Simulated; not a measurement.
A run of the program:

File input.yaml:

```yaml
crystal:
  lattice:
    - [3.353776, 0.0, 0.0]
    - [1.676888, 4.038815, 0.0]
    - [1.676888, 0.0, 4.2544]
  atoms:
    - { symbol: Br, position: [0.509766, 0.997276, 0.988746] }
    - { symbol: H, position: [0.01527, 0.001257, 0.996529] }
hamiltonian:
  xc: { exchange: pbe, correlation: pbe, exx: { coeff: 0.4, omega: 0.2 } }
  pseudopotentials: { kind: paw }
kpoints:
  mp_grid: { grid: [5, 4, 3] }
scf:
  occupations: { method: fermi_dirac, width: 0.05 }
output:
  forces: true
  stress: true
  eigenvalues: true
```

Potentials or basis: built-in PAW.

Run with:

```console
$ dft run input.yaml --threads 2 --pin off --max-ram 5632MiB --backend cpu --events-out ev --progress --plain --runs-dir out
```

Hardware: 2 threads of Intel(R) Xeon(R) 6975P-C (Granite Rapids) (shared host).

Task: How long does it take, and how much memory?

Result: It took 14 s on 2 threads of Intel(R) Xeon(R) 6975P-C (Granite Rapids), with other jobs on the host, peak memory 0.71 GiB. Counts: scf iterations 18, plane waves 1139, k points 31, bands 8.
